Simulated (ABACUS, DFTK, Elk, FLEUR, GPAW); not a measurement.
Equation of state of Nb under PBEsol

```
Nb
1.0
    -1.66395    1.66395    1.66395
     1.66395   -1.66395    1.66395
     1.66395    1.66395   -1.66395
Nb
1
Cartesian
  0.0000 0.0000 0.0000
```

The cell was scaled at fixed shape and fractions and run with ABACUS, PseudoDojo NC SR 0.4.1 PBEsol standard, plane waves, cutoff 1116 eV; PBEsol, k mesh 11 × 11 × 11 on the cell of 1 atom, fermi-dirac occupations of 0.05 eV, no spin polarisation, no spin-orbit coupling. Energies are those that the program minimises, any entropy of the smearing included. For a metal such a mesh isn't converged to the digits shown.

```tsv
V (Å³/atom)	energy over the lowest row (meV/atom)
17.3224	2.45
17.6910	0.00
18.0595	6.06
18.4281	?
18.7967	41.02
19.1652	68.63
19.5338	102.15
```

Fit the third-order Birch-Murnaghan form, give V0, B0 and B′, and predict the energy left open.

With y = (V0/V)^(2/3), E = E0 + (9 V0 B0/16) [(y - 1)³ B′ + (y - 1)² (6 - 4y)]. Least squares through the rows shown give V0 = 17.6084 Å³/atom, E0 = -0.23 meV, B0 = 181.3 GPa (1 eV/Å³ = 160.218 GPa) and B′ = 3.33, with a largest miss of 0.02 meV. At V = 18.4281 the form with these constants gives 19.98 meV; the run gave 19.96 meV an atom. Other set-ups at this level, from all their volumes (Å³/atom, GPa): DFTK, PseudoDojo SR PBEsol 0.4.1 standard (PBEsol): V0 17.609, B0 181.2; Elk, all-electron APW+lo, large basis: V0 17.594, B0 181.4; FLEUR, all-electron, FLAPW: V0 17.592, B0 181.2; GPAW, PAW data sets generated for this functional: V0 17.523, B0 181.4. Measured volume: 17.9 Å³/atom (arxiv:1906.07796), so the fit lies -1.6 % from it. Measured modulus: 169 GPa (arxiv:1910.08312), so the fit lies +7.3 % from it. The runs are for a static lattice.

Wall time: PBEsol equation of state in GPAW, 66 s on one thread. Time covers all that its run computed. The hosts were shared with other jobs, which can slow a run.
